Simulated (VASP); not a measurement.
Runs of VASP 6.6.1 on SiRu. Symmetry: Pm-3m, No. 221, cubic system. Conventional cell: a = 2.916 Å, b = 2.916 Å, c = 2.916 Å, α = 90.00°, β = 90.00°, γ = 90.00°. Ru (site symmetry m-3m) is surrounded by 8 Si at 2.53 Å. Si (site symmetry m-3m) has 8 Ru at 2.53 Å as nearest neighbours. The cell comes from a database or a generator and needn't be the stable form of this composition.

```tsv
task	level	potentials or basis	spin	U	cell	k mesh	cutoff (eV)	smearing	k-point spacing	optimiser	other keys	gap on the mesh (eV)	pressure (GPa)
single point	LDA	VASP PAW LDA potentials, release 64 (Ru_pv, Si)	off	-	as given	9 × 9 × 9	520	gaussian 0.05 eV	-	-	-	none	-5.5
relaxation of cell and atoms	optB86b-vdW	VASP PAW PBE potentials, release 64 (Ru_pv, Si)	SOC, no magnetisation	-	relaxed	7 × 7 × 7	600	gaussian 0.05 eV	-	-	-	-	0.0
single point	LDA	VASP PAW LDA potentials, release 64 (Ru, Si)	off	-	as given	9 × 9 × 9	500	gaussian 0.02 eV	-	-	-	none	-5.0
single point	PBE+D4	VASP PAW PBE potentials, release 64 (Ru, Si)	SOC, no magnetisation	-	atoms moved at random, drawn with an rms of 0.02 Å	7 × 7 × 7	500	gaussian 0.05 eV	-	-	-	-	0.3
electron localisation function	PBEsol+D4+U	VASP PAW PBE potentials, release 64 (Ru_pv, Si)	off	Ru d U = 1 eV	as given	9 × 9 × 9	520	fermi-dirac 0.02 eV	-	-	-	none	(a)
relaxation of the atoms	SCAN+D3(BJ)	VASP PAW PBE potentials, release 54 (Ru_pv, Si)	off	-	atoms relaxed from: volume scaled by 1.25	-	520	tetrahedron	0.3	LBFGS	KSPACING = 0.3; LASPH = no	none	-41.1
```

Problem. Estimate the missing entries.

Solution. (a) -6.1.

Caveats: the PAW data sets were made with another functional, which shifts forces and pressure a little (some runs); pairwise dispersion overbinds metals, which lowers pressure and volume (some runs); U without spin polarisation on a metal has little footing (some runs); the U is typed as a test and isn't derived for this compound (some runs); the relaxation stopped at its first step, so nothing moved (some runs); tetrahedron occupations give inexact forces and stress in metals (some runs).

A k mesh can miss the band edges, and rows without SOC leave out spin-orbit coupling on Ru.

A gap of «none» marks a metal or a gap under the smearing width.

The runs don't all hold the same shells in valence.

Wall-clock times with 2 atoms in the input: LDA single point (2 runs), 9.9 to 15 s each; SCAN+D3(BJ) relaxation, 24 s; optB86b-vdW cell relaxation with spin-orbit coupling, 2.4 min; PBE+D4 single point with spin-orbit coupling, 3 min. They ran on one MPI rank of Intel Xeon Platinum 8488C (Sapphire Rapids) or Intel Xeon Platinum 8559C (Emerald Rapids). Launch command of the longest: `mpirun -np 1 vasp_ncl > vasp.out`. Each time covers all that its run computed. The hosts were shared, so the times are rough.
